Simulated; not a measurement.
A relaxed cell of AlGaP2 is given with its symmetry left out. The cell was found from a structure generator's guess, not taken from experiment.

Computed with DFT PBE, scalar-relativistic, plane waves, PAW. Cutoff 420 eV, Γ-centred mesh, Gaussian smearing, no spin polarisation.

```xyz
4
Lattice="2.2841 1.3187 3.6530 -2.2841 1.3187 3.6530 0.0000 -2.6375 3.6530" Properties=species:S:1:pos:R:3 pbc="T T T"
Al    0.0000    0.0000    7.0899
Ga    0.0000    0.0000    4.3654
P     0.0000    0.0000    1.4024
P     0.0000    0.0000    9.9646
```

The zero of energy is the elements' standard structures at the same level; no fitted shifts are applied. The references include black phosphorus.

Q: What space group does it have?

A: R3m (No. 160). Conventional cell: a = 4.568 Å, c = 10.959 Å. Al has 4 Ga at 2.72–2.80 Å, 4 P at 2.75–2.87 Å, 3 P at 3.09 Å and 3 P at 3.33 Å; Ga is surrounded by 4 Al at 2.72–2.80 Å, 3 P at 2.73 Å, 1 P at 2.96 Å and 6 P at 3.14–3.28 Å; around P on its first site lie 1 P at 2.40 Å, 3 Ga at 2.73 Å, 3 P at 2.92 Å, 1 Ga at 2.96 Å, 3 Al at 3.09 Å and 3 Al at 3.33 Å; P on its second site has 1 P at 2.40 Å, 4 Al at 2.75–2.87 Å, 3 P at 2.92 Å and 6 Ga at 3.14–3.28 Å.

Q: How far does it lie from the elements in energy?

A: +0.35 eV/atom. A positive value: parting into the elements would lower its energy.

Q: Is it a metal?

A: Yes, bands cross the Fermi level on the 12×12×12 mesh.

The last run used a 12×12×12 mesh for its 4-atom cell and Gaussian smearing of 0.10 eV. The reference form of P is held partly by dispersion forces, which this level lacks. Symmetry constrained the relaxation, so the result can be a saddle point. Another cell of AlGaP2 relaxed alike, in P-4m2 (a Materials Project cell), lies 0.88 eV/atom lower, so this cell isn't the stable form at this level.

Wall-clock times with 4 atoms in the input, where recorded: PBE single point, 3.3 s; PBE cell relaxation (3 runs), 29 s to 2.5 min each. They ran on one thread of Intel Xeon Platinum 8488C (Sapphire Rapids). Launch command: `dft run input.yaml --threads 1 --pin off --max-ram 2560MiB --backend cpu --events-out ev --progress --plain --runs-dir out`. The times give a sense of scale, and aren't a controlled comparison. The hosts were shared, and the program was a development build.
